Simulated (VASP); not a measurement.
Wanted: the native input for a VASP 6.6.1 run.

* Task: single point
* Functional: PBEsol
* Potentials or basis: VASP PAW PBE potentials, release 64 (Ag, Br)
* Cutoff: 520 eV
* k mesh: 4 × 4 × 4
* Occupations: gaussian, width 0.01 eV
* Spin: no spin polarisation
* Dipole correction: no
* Further INCAR settings: ALGO = Fast; EDIFF = 1e-07; NBANDS = 16

The structure of AgBr lies in POSCAR:

```
AgBr
1.0
    0.0000000000      2.8702000000      2.8702000000
    2.8702000000      0.0000000000      2.8702000000
    2.8702000000      2.8702000000      0.0000000000
Ag Br
1 1
Direct
   -0.0090415153      0.0271812415     -0.0090415153
    0.4916415153      0.5251187585      0.4916415153
```

One way to write it, as run:

INCAR

```
SYSTEM = AgBr
ALGO = Fast
EDIFF = 1E-7
ENCUT = 520
GGA = PS
ISIF = 2
ISMEAR = 0
LASPH = .True.
LCHARG = .False.
LREAL = .False.
LWAVE = .False.
NBANDS = 16
NELM = 100
PREC = Accurate
SIGMA = 0.01
```

KPOINTS

```
k-points
0
Gamma
  4 4 4
  0 0 0
```

Potentials or basis: VASP PAW PBE potentials, release 64 (Ag, Br).

Run with:

```bash
$ cat potpaw_PBE.64/Ag/POTCAR potpaw_PBE.64/Br/POTCAR > POTCAR
$ mpirun -np 1 vasp_std > vasp.out
```

Results of the run:

```json
{"Pressure": "-1.4 GPa", "Largest force": "0.006 eV/Å", "Band gap on the k mesh": "0.50 eV, indirect (least direct gap 2.44 eV)"}
```

Caveat: the k mesh is coarse (spacing up to 0.47 Å⁻¹), so the values aren't converged; the PAW data sets were made with another functional, which shifts forces and pressure a little.

Wall time 11 s on 1 thread of AMD EPYC 9R45 (Zen 5), on a shared host, peak memory 0.13 GiB.
